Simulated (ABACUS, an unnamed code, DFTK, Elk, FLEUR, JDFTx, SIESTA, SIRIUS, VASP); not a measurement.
GaN: 10 runs at one level of theory

```
Ga N
1.0
     0.00000    2.25350    2.25350
     2.25350    0.00000    2.25350
     2.25350    2.25350    0.00000
Ga N
1 1
Direct
  0.00000 0.00000 0.00000
  0.25000 0.25000 0.25000
```

The cell is a database's computed one, not the measured one.

Alike in all runs: task equation of state; functional PBEsol; k mesh 10 × 10 × 10; occupations fermi-dirac, width 0.05 eV; no spin polarisation; no spin-orbit coupling.

```csv
program and potentials,plane-wave cutoff (eV),notes,equilibrium volume (Å³/atom),bulk modulus (GPa)
"DFTK, PseudoDojo SR PBEsol 0.4.1 standard (PBEsol)",1143,-,11.39,187.7
"SIRIUS, all-electron FP-LAPW, apw+lo standard",-,-,11.38,188.5
"ABACUS, PseudoDojo NC SR 0.4.1 PBEsol standard, plane waves",1143,-,11.39,187.8
"JDFTx, PseudoDojo-SR-PBEsol-0.4.1-standard with smoothed tails",1143,-,11.39,187.7
"unnamed code, all-electron LAPW, scalar-relativistic",-,-,11.38,188.3
"Elk, all-electron APW+lo, large basis",-,-,11.38,188.3
"VASP, PBE PAW files Ga_d, N, 520 eV",520,potentials made for PBE,11.37,187.8
"SIRIUS, PseudoDojo 0.4.1 PBEsol standard (scalar relativistic)",1152,-,11.39,187.8
"SIESTA, files PseudoDojo sr-pbesol-0.4.1-standard, DZP (energy shift 0.003 Ry; two zetas on semicore shells)",-,atomic basis,11.52,190.5
"FLEUR, all-electron, FLAPW",-,-,11.37,188.3
```

The equilibrium volume spans 11.37 (VASP, PBE PAW files Ga_d, N, 520 eV) to 11.52 Å³/atom (SIESTA, files PseudoDojo sr-pbesol-0.4.1-standard, DZP (energy shift 0.003 Ry; two zetas on semicore shells)), with all-electron results at 11.37 to 11.38. The bulk modulus spans 187.7 (JDFTx, PseudoDojo-SR-PBEsol-0.4.1-standard with smoothed tails) to 190.5 GPa (SIESTA, files PseudoDojo sr-pbesol-0.4.1-standard, DZP (energy shift 0.003 Ry; two zetas on semicore shells)), with all-electron results at 188.3 to 188.5. Rows in atomic bases carry the error of their basis and grid, which can be large.

Differences between rows come from potentials, basis sets and numerical settings, since the functional is the same but for its coding. Runs on potential files found faulty are left out.

Wall-clock times with 2 atoms in the input: PBEsol equation of state in the unnamed code, 4.3 min on one thread. The hosts were shared, so the times are rough. The unnamed code was a development build.
